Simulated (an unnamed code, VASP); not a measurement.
## Two plane-wave programs on RbCl

```xyz
4
Lattice="3.9985 0.0000 0.0000 0.0000 3.9985 0.0000 0.0000 0.0000 7.9970" Properties=species:S:1:pos:R:3 pbc="T T T"
Rb    0.0000    0.0000    0.0000
Rb    0.0000    0.0000    3.9985
Cl    1.9992    1.9992    1.9992
Cl    1.9992    1.9992    5.9977
```

Alike in both runs: task single point; functional PBE; k mesh 6 × 6 × 4; occupations gaussian, width 0.05 eV; no spin polarisation.

|  | VASP | unnamed code |
| --- | --- | --- |
| version | VASP 6.6.1 | unnamed code |
| potentials or method | VASP PAW PBE potentials, release 64 (Rb_sv, Cl) | scalar-relativistic, plane waves, PAW |
| plane-wave cutoff (eV) | 520 | 420 |
| valence electrons in the cell | 32 | 32 |

```csv
,VASP,unnamed code,unnamed code less VASP
gap on the k mesh at the Fermi level (eV),4.76,4.77,+0.001
least direct gap on the mesh (eV),4.86,4.86,0.000
pressure (GPa),0.0,0.0,-0.01
```

A k mesh can miss the band edges.

Run times:

- unnamed code: 4.7 s of wall time on 1 thread of an Arm Neoverse V2, started by `dft run input.yaml --threads 1 --pin off --max-ram 2048MiB --backend cpu --events-out ev --progress --plain --runs-dir out`.

Each run was timed once on a shared host, so it is rough. A run may also have computed things that aren't shown. The unnamed code was a development build. These times show the scale of the cost.
